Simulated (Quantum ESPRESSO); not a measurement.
ZnS (Wurtzite-2H) in Quantum ESPRESSO: convergence with SCF threshold

Crystal: ZnS (Wurtzite-2H).

```
CELL_PARAMETERS angstrom
3.81100 0.00000 0.00000
-1.90550 3.30042 0.00000
0.00000 0.00000 6.23400
ATOMIC_POSITIONS crystal
Zn 0.66667 0.33333 0.50000
Zn 0.33333 0.66667 0.00000
S 0.66667 0.33333 0.88500
S 0.33333 0.66667 0.38500
```

| Property | Result |
| --- | --- |
| Program | Quantum ESPRESSO 7.5 |
| Task | single point |
| Functional | PBEsol |
| Potentials or basis | PseudoDojo 0.4 SR PBEsol stringent |
| Cutoff | 1225 eV |
| Density cutoff | 4898 eV |
| k mesh | 8 × 8 × 5 |
| Occupations | fermi-dirac, width 0.136 eV |
| Spin | no spin polarisation |

These are the settings of the first run; the series varies SCF threshold, with any setting tied to it.

Hardware: 1 thread of Arm Neoverse V1 (shared host).

| SCF threshold | energy less the tightest run, at zero smearing (meV/atom) | SCF cycles | CPU time (s) | peak memory (GiB) |
| --- | --- | --- | --- | --- |
| 0.001 Ry | 0.11 | 4 | 74 | 0.22 |
| 0.0001 Ry | 0.01 | 5 | 87 | 0.22 |
| 1e-05 Ry | 0.01 | 5 | 88 | 0.22 |
| 1e-06 Ry | 0.00 | 6 | 99 | 0.22 |
| 1e-07 Ry | 0.00 | 8 | 130 | 0.22 |
| 1e-08 Ry | 0.00 | 8 | 120 | 0.22 |
| 1e-10 Ry | 0.00 | 10 | 160 | 0.23 |
| 1e-12 Ry | 0.00 | 12 | 180 | 0.23 |

Against the tightest run, the energy stays within 1 meV/atom from 0.001 Ry on. The tightest run that finished is the yardstick and may itself not be fully converged.
